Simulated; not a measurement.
**Field gradients of WO3 from run to run**

Cell of run 1: a measured structure from the Crystallography Open Database (COD), atoms as given.

Space group P6/mmm (No. 191); a = 7.2980, c = 3.8990 Å, γ = 120.00°.

| site | Wyckoff | site symmetry | x | y | z |
| --- | --- | --- | --- | --- | --- |
| W | 3f | mmm | 0.5000 | 0.0000 | 0.0000 |
| O4 | 3g | mmm | 0.5000 | 0.0000 | 0.5000 |
| O7 | 6l | mm2 | 0.2120 | 0.4240 | 0.0000 |

One atom of each set is listed.

Relaxed positions (PBE, cell held):

W (0.5000, 0.0000, 0.0000)
O4 (0.5000, 0.0000, 0.5000)
O7 (0.2116, 0.4231, 0.0000)

All runs are DFT with the program (plane waves and PAW, scalar-relativistic unless spin–orbit coupling is named, Γ-centred meshes, Fermi–Dirac smearing where given) in this cell.

Run 1: PBE, atoms as given; 420 eV, 4×4×6 k-points, smearing 0.02 eV.
Run 2: PBE, atoms relaxed; 420 eV, 4×4×6 k-points, smearing 0.02 eV.
Run 3: r2SCAN, at the relaxed atoms; 500 eV, 4×4×6 k-points, smearing 0.02 eV.
Run 4: PBE with spin–orbit coupling, at the relaxed atoms; 420 eV, 4×4×6 k-points, smearing 0.02 eV.

```
run    W V_zz (η)  O4 V_zz (η)  O7 V_zz (η)
  1  19.33 (0.57)  4.44 (0.01)  1.98 (0.13)
  2             ?            ?            ?
  3  19.04 (0.49)  4.76 (0.03)  2.28 (0.13)
  4  18.93 (0.53)  4.52 (0.01)  2.09 (0.15)
```

V_zz in 10²¹ V/m².

(1) Estimate the row of run 2.

Answers

(1) W: 18.84 (0.51); O4: 4.43 (0.02); O7: 2.00 (0.14). It lies nearest to run 4, from whose tensors on these sites it differs by 0.25 at most (largest principal value of the difference, on W). Taken one at a time, the positions of the atoms (as given or relaxed) move the tensors on these sites by up to 0.92 (largest principal value of the change, on W), the functional (r2SCAN with its higher cutoff) by 0.33 (O4), spin–orbit coupling by 0.25 (W).

The cell isn't the equilibrium one in runs 1, 2, 3, 4 (calculated pressure 3, 3, -2, 3 GPa, with larger principal stresses), and the entry's cell may itself be off.

Cost: 4 timed runs behind this (inputs of 12 atoms) took 14 s to 1.7 min of wall time each, on one thread of Arm Neoverse V2. Launch command: `dft run input.yaml --threads 1 --pin off --max-ram 2560MiB --backend cpu --events-out ev --progress --plain --runs-dir out`. The hosts were shared, so the times are rough. The program was a development build.
